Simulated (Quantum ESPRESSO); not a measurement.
# YbAs (Fm-3m) in Quantum ESPRESSO: single point with PBE

Aim: the single point of YbAs with PBE.

Everything below comes from runs of Quantum ESPRESSO 7.5. Logs are shortened: lines on timing, memory, paths and dates and some standing lists are left out, and cuts for length are marked.

## 1. The crystal as given

Symmetry: Fm-3m, No. 225, cubic system. Conventional cell: a = 5.698 Å, b = 5.698 Å, c = 5.698 Å, α = 90.00°, β = 90.00°, γ = 90.00°. Yb (site symmetry m-3m) is surrounded by 6 As at 2.85 Å. As (site symmetry m-3m) has 6 Yb at 2.85 Å as nearest neighbours.

## 2. Single point, PBE, collinear spin, ferromagnetic start

File pw.in:

```
&CONTROL
  calculation = 'scf'
  prefix = 'pwscf'
  outdir = './tmp'
  pseudo_dir = './pseudo'
  tprnfor = .true.
  tstress = .true.
  disk_io = 'nowf'
/
&SYSTEM
  ibrav = 0
  nat = 2
  ntyp = 2
  ecutwfc = 55
  ecutrho = 440
  nbnd = 25
  occupations = 'smearing'
  smearing = 'fd'
  degauss = 0.00367493
  nspin = 2
  starting_magnetization(1) = 0.1042
  starting_magnetization(2) = 0
/
&ELECTRONS
  conv_thr = 4d-10
  electron_maxstep = 120
  mixing_beta = 0.3
/
ATOMIC_SPECIES
Yb   173.0540 Yb.paw.z_24.atompaw.wentzcovitch.v1.2.upf
As    74.9216 As.pbe-n-rrkjus_psl.0.2.UPF
CELL_PARAMETERS angstrom
   0.0000000000    2.8490000000    2.8490000000
   2.8490000000    0.0000000000    2.8490000000
   2.8490000000    2.8490000000    0.0000000000
ATOMIC_POSITIONS crystal
Yb     0.0000000000    0.0000000000    0.0000000000
As     0.5000000000    0.5000000000    0.5000000000
K_POINTS automatic
8 8 8 0 0 0
```

Potentials or basis: SSSP 1.3 efficiency PBE.

Launch:

```console
$ OMP_NUM_THREADS=1 pw.x -in pw.in > pw.out
```

pw.out:

```text
This program is part of the open-source Quantum ESPRESSO suite
     for quantum simulation of materials; please cite
         "P. Giannozzi et al., J. Phys.:Condens. Matter 21 395502 (2009);
         "P. Giannozzi et al., J. Phys.:Condens. Matter 29 465901 (2017);
         "P. Giannozzi et al., J. Chem. Phys. 152 154105 (2020);
     in publications or presentations arising from this work. More details at

     file Yb.paw.z_24.atompaw.wentzcovitch.v1.2.upf: wavefunction(s)  6S 0P 5D 0D 4F 0F renormalized
     Message from routine setup:
     using ibrav=0 with symmetry is DISCOURAGED, use correct ibrav instead

     G-vector sticks info
     --------------------
     sticks:   dense  smooth     PW     G-vecs:    dense   smooth      PW
     Sum        1765     871    265                48767    17153    2837

     Using Slab Decomposition

     bravais-lattice index     =            0
     lattice parameter (alat)  =       7.6139  a.u.
     unit-cell volume          =     312.1073 (a.u.)^3
     number of atoms/cell      =            2
     number of atomic types    =            2
     number of electrons       =        29.00
     number of Kohn-Sham states=           25
     kinetic-energy cutoff     =      55.0000  Ry
     charge density cutoff     =     440.0000  Ry
     scf convergence threshold =      4.0E-10
     mixing beta               =       0.3000
     number of iterations used =            8  plain     mixing
     Exchange-correlation= PBE
                           (   1   4   3   4   0   0   0)

     celldm(1)=   7.613885  celldm(2)=   0.000000  celldm(3)=   0.000000
     celldm(4)=   0.000000  celldm(5)=   0.000000  celldm(6)=   0.000000

     crystal axes: (cart. coord. in units of alat)
               a(1) = (   0.000000   0.707107   0.707107 )
               a(2) = (   0.707107   0.000000   0.707107 )
               a(3) = (   0.707107   0.707107   0.000000 )

     reciprocal axes: (cart. coord. in units 2 pi/alat)
               b(1) = ( -0.707107  0.707107  0.707107 )
               b(2) = (  0.707107 -0.707107  0.707107 )
               b(3) = (  0.707107  0.707107 -0.707107 )

     PseudoPot. # 1 for Yb read from file:
     Yb.paw.z_24.atompaw.wentzcovitch.v1.2.upf
     Pseudo is Projector augmented-wave + core cor, Zval = 24.0
     Generated using ATOMPAW code
     Shape of augmentation charge: BESSEL
     Using radial grid of 1117 points,  8 beta functions with:
                l(1) =   0
                l(2) =   0
                l(3) =   1
                l(4) =   1
                l(5) =   2
                l(6) =   2
                l(7) =   3
                l(8) =   3
     Q(r) pseudized with 0 coefficients

     PseudoPot. # 2 for As read from file:
     As.pbe-n-rrkjus_psl.0.2.UPF
     Pseudo is Ultrasoft + core correction, Zval =  5.0
     Generated using "atomic" code by A. Dal Corso  v.5.0.99 svn rev. 10869
     Using radial grid of 1209 points,  4 beta functions with:
                l(1) =   0
                l(2) =   0
                l(3) =   1
                l(4) =   1
     Q(r) pseudized with 0 coefficients

     atomic species   valence    mass     pseudopotential
     Yb               24.00   173.05400     Yb( 1.00)
     As                5.00    74.92160     As( 1.00)

     Starting magnetic structure
     atomic species   magnetization
     Yb              0.104
     As              0.000

     48 Sym. Ops., with inversion, found

   Cartesian axes

     site n.     atom                  positions (alat units)
         1        Yb     tau(   1) = (   0.0000000   0.0000000   0.0000000  )
         2        As     tau(   2) = (   0.7071068   0.7071068   0.7071068  )

     number of k points=    29  Fermi-Dirac smearing, width (Ry)=  0.0037
                       cart. coord. in units 2pi/alat
        k(    1) = (   0.0000000   0.0000000   0.0000000), wk =   0.0019531
        k(    2) = (   0.0883883   0.0883883  -0.0883883), wk =   0.0156250
        k(    3) = (   0.1767767   0.1767767  -0.1767767), wk =   0.0156250
        k(    4) = (   0.2651650   0.2651650  -0.2651650), wk =   0.0156250
        k(    5) = (  -0.3535534  -0.3535534   0.3535534), wk =   0.0078125
        k(    6) = (   0.1767767   0.0000000   0.0000000), wk =   0.0117188
[... 21 lines left out ...]
        k(   28) = (  -0.7071068   0.1767767  -0.0000000), wk =   0.0234375
        k(   29) = (  -0.7071068   0.3535534   0.0000000), wk =   0.0117188

     Dense  grid:    48767 G-vectors     FFT dimensions: (  54,  54,  54)

     Smooth grid:    17153 G-vectors     FFT dimensions: (  36,  36,  36)

     Generating pointlists ...
     new r_m :   0.2917 (alat units)  2.2208 (a.u.) for type    1
     new r_m :   0.2917 (alat units)  2.2208 (a.u.) for type    2

     Initial potential from superposition of free atoms

     starting charge      28.9958, renormalised to      29.0000
     Starting wfcs are   36 randomized atomic wfcs

     Self-consistent Calculation

     iteration #  1     ecut=    55.00 Ry     beta= 0.30
     Davidson diagonalization with overlap
     ethr =  1.00E-02,  avg # of iterations =  6.9

     total energy              =   -1029.27609249 Ry
     estimated scf accuracy    <       0.37793847 Ry

     total magnetization       =     0.22 Bohr mag/cell
     absolute magnetization    =     0.22 Bohr mag/cell
[... 208 lines left out ...]
     total magnetization       =     0.00 Bohr mag/cell
     absolute magnetization    =     0.00 Bohr mag/cell

     iteration # 23     ecut=    55.00 Ry     beta= 0.30
     Davidson diagonalization with overlap
     ethr =  5.93E-12,  avg # of iterations =  2.2

     Magnetic moment per site  (integrated on atomic sphere of radius R)
     atom   1 (R=0.292)  charge= 21.7130  magn= -0.0009
     atom   2 (R=0.292)  charge=  3.7557  magn= -0.0000

     End of self-consistent calculation

 ------ SPIN UP ------------

          k = 0.0000 0.0000 0.0000 (  2109 PWs)   bands (ev):

   -39.9560 -12.0576 -12.0576 -12.0576   0.5254  10.6348  10.6348  10.6348
    10.9979  11.0382  11.0382  11.0382  12.9367  12.9367  12.9367  14.1541
    14.1541  14.1541  15.1608  15.1608  15.6278  20.4127  27.4360  27.4362
    27.4366

          k = 0.0884 0.0884-0.0884 (  2124 PWs)   bands (ev):

   -39.9553 -12.0867 -12.0600 -12.0600   0.7180  10.3863  10.6103  10.6103
    11.0004  11.0260  11.0260  11.0386  11.7589  12.2322  12.2322  14.4545
    14.5151  14.5151  16.1191  16.1191  16.8575  21.1101  24.8284  25.8144
    25.8144
[... 120 lines left out ...]
          k = 0.0000-0.5303 0.5303 (  2149 PWs)   bands (ev):

   -39.9493 -12.1859 -12.1627 -12.1035   1.9646   9.0171   9.2158  10.3444
    10.9536  10.9655  10.9799  10.9823  11.0101  11.0715  11.2935  13.8597
    17.0550  17.4482  17.7593  18.1467  19.3982  22.0025  23.0412  25.0671
    25.2934

          k =-0.7071 0.0000 0.0000 (  2164 PWs)   bands (ev):

   -39.9491 -12.2123 -12.1198 -12.1198   1.7342   9.0015  10.4888  10.4888
    10.9583  10.9827  10.9845  10.9845  11.0718  11.7588  11.7588  11.9614
    15.5803  16.4564  18.1666  18.1666  19.0752  23.0997  25.9184  25.9185
    25.9313

          k = 0.3536 0.1768 0.0000 (  2151 PWs)   bands (ev):

   -39.9521 -12.1676 -12.1000 -12.0755   1.5066   8.7336  10.3827  10.4023
    10.9796  10.9930  11.0125  11.0132  11.0318  11.2791  11.3286  14.1421
    16.1131  16.6993  16.7781  18.3598  19.9160  22.1491  22.5268  23.5537
    24.9093
[... 29 lines left out ...]
          k = 0.0000-0.3536 0.5303 (  2160 PWs)   bands (ev):

   -39.9496 -12.1874 -12.1548 -12.0987   2.0283   8.4589   9.5734  10.0778
    10.9526  10.9572  10.9746  10.9882  11.0009  11.0730  11.1348  15.5524
    15.7652  16.9722  17.8250  18.8708  20.3315  22.0908  22.4272  23.6691
    25.2729

          k =-0.7071 0.1768-0.0000 (  2154 PWs)   bands (ev):

   -39.9491 -12.1988 -12.1334 -12.1230   1.8608   9.1089   9.9854  10.1053
    10.9553  10.9790  10.9830  10.9830  11.0717  11.0792  11.2700  13.5391
    16.0237  17.5251  17.6629  18.1751  19.2616  22.5087  24.1649  25.1059
    26.1908

          k =-0.7071 0.3536 0.0000 (  2180 PWs)   bands (ev):

   -39.9491 -12.1661 -12.1661 -12.1262   1.9969   9.3995   9.4706   9.4706
    10.9565  10.9565  10.9836  10.9903  10.9903  11.0716  11.1281  15.6485
    15.6485  16.1428  18.1837  18.2742  21.5872  22.4111  22.8095  22.8095
    26.3671

 ------ SPIN DOWN ----------

          k = 0.0000 0.0000 0.0000 (  2109 PWs)   bands (ev):

   -39.9564 -12.0579 -12.0579 -12.0579   0.5254  10.6342  10.6342  10.6342
    10.9973  11.0375  11.0375  11.0375  12.9365  12.9365  12.9365  14.1540
    14.1540  14.1540  15.1607  15.1607  15.6277  20.4127  27.4358  27.4360
    27.4362

          k = 0.0884 0.0884-0.0884 (  2124 PWs)   bands (ev):

   -39.9557 -12.0870 -12.0603 -12.0603   0.7179  10.3858  10.6097  10.6097
    10.9997  11.0253  11.0253  11.0378  11.7586  12.2320  12.2320  14.4545
    14.5150  14.5150  16.1190  16.1190  16.8575  21.1101  24.8283  25.8143
    25.8143
[... 120 lines left out ...]
          k = 0.0000-0.5303 0.5303 (  2149 PWs)   bands (ev):

   -39.9497 -12.1862 -12.1630 -12.1038   1.9646   9.0170   9.2158  10.3442
    10.9529  10.9648  10.9791  10.9815  11.0094  11.0708  11.2929  13.8596
    17.0549  17.4481  17.7592  18.1466  19.3981  22.0024  23.0411  25.0670
    25.2933

          k =-0.7071 0.0000 0.0000 (  2164 PWs)   bands (ev):

   -39.9495 -12.2126 -12.1201 -12.1201   1.7342   9.0015  10.4883  10.4883
    10.9575  10.9819  10.9837  10.9837  11.0712  11.7584  11.7584  11.9614
    15.5802  16.4563  18.1664  18.1664  19.0751  23.0997  25.9184  25.9184
    25.9312

          k = 0.3536 0.1768 0.0000 (  2151 PWs)   bands (ev):

   -39.9525 -12.1678 -12.1003 -12.0757   1.5065   8.7335  10.3825  10.4020
    10.9788  10.9923  11.0118  11.0124  11.0310  11.2786  11.3281  14.1420
    16.1130  16.6992  16.7780  18.3598  19.9159  22.1490  22.5267  23.5536
    24.9092
[... 29 lines left out ...]
          k = 0.0000-0.3536 0.5303 (  2160 PWs)   bands (ev):

   -39.9500 -12.1877 -12.1551 -12.0989   2.0283   8.4588   9.5734  10.0777
    10.9519  10.9564  10.9739  10.9874  11.0001  11.0723  11.1341  15.5523
    15.7651  16.9721  17.8249  18.8706  20.3314  22.0908  22.4271  23.6690
    25.2728

          k =-0.7071 0.1768-0.0000 (  2154 PWs)   bands (ev):

   -39.9495 -12.1991 -12.1337 -12.1233   1.8607   9.1088   9.9852  10.1051
    10.9546  10.9783  10.9823  10.9823  11.0711  11.0786  11.2693  13.5390
    16.0236  17.5250  17.6628  18.1750  19.2615  22.5086  24.1648  25.1058
    26.1913

          k =-0.7071 0.3536 0.0000 (  2180 PWs)   bands (ev):

   -39.9495 -12.1664 -12.1664 -12.1264   1.9969   9.3994   9.4706   9.4706
    10.9557  10.9557  10.9829  10.9895  10.9895  11.0709  11.1274  15.6484
    15.6484  16.1427  18.1836  18.2741  21.5871  22.4110  22.8094  22.8094
    26.3671

     the Fermi energy is    11.3471 ev

!    total energy              =   -1029.47526175 Ry
     estimated scf accuracy    <          3.3E-10 Ry
     smearing contrib. (-TS)   =      -0.00237917 Ry
     internal energy E=F+TS    =   -1029.47288258 Ry

     The total energy is F=E-TS. E is the sum of the following terms:
     one-electron contribution =    -394.82738198 Ry
     hartree contribution      =     179.94493688 Ry
     xc contribution           =     -47.61859558 Ry
     ewald contribution        =    -280.19441092 Ry
     one-center paw contrib.   =    -486.77743097 Ry

     total magnetization       =    -0.00 Bohr mag/cell
     absolute magnetization    =     0.00 Bohr mag/cell

     convergence has been achieved in  23 iterations

     Forces acting on atoms (cartesian axes, Ry/au):

     atom    1 type  1   force =     0.00000000    0.00000000   -0.00000000
     atom    2 type  2   force =     0.00000000    0.00000000    0.00000000

     Total force =     0.000000     Total SCF correction =     0.000000

     Computing stress (Cartesian axis) and pressure

          total   stress  (Ry/bohr**3)                   (kbar)     P=       34.07
   0.00023161  -0.00000000  -0.00000000           34.07       -0.00       -0.00
  -0.00000000   0.00023161   0.00000000           -0.00       34.07        0.00
  -0.00000000   0.00000000   0.00023161           -0.00        0.00       34.07

=------------------------------------------------------------------------------=
   JOB DONE.
=------------------------------------------------------------------------------=
```

Wall time 2.5 min (1 thread of Arm Neoverse V2, shared host); peak memory 0.55 GiB.

What came out:

| Quantity | Value |
| --- | --- |
| Free energy | -14006.7245 eV |
| Pressure | 3.4 GPa |
| Band gap on the k mesh | none (metal or under the smearing width) |
| Net moment | 0.00 μB per cell |
| Absolute moment | 0.00 μB per cell |
| Valence electrons inside the program's atomic spheres | Yb 21.71; As 3.76 |

Caveat: spin-orbit coupling is left out, which moves the levels of the heavy elements; without U or exact exchange the f levels are misplaced, which can close gaps and shift moments and volumes.
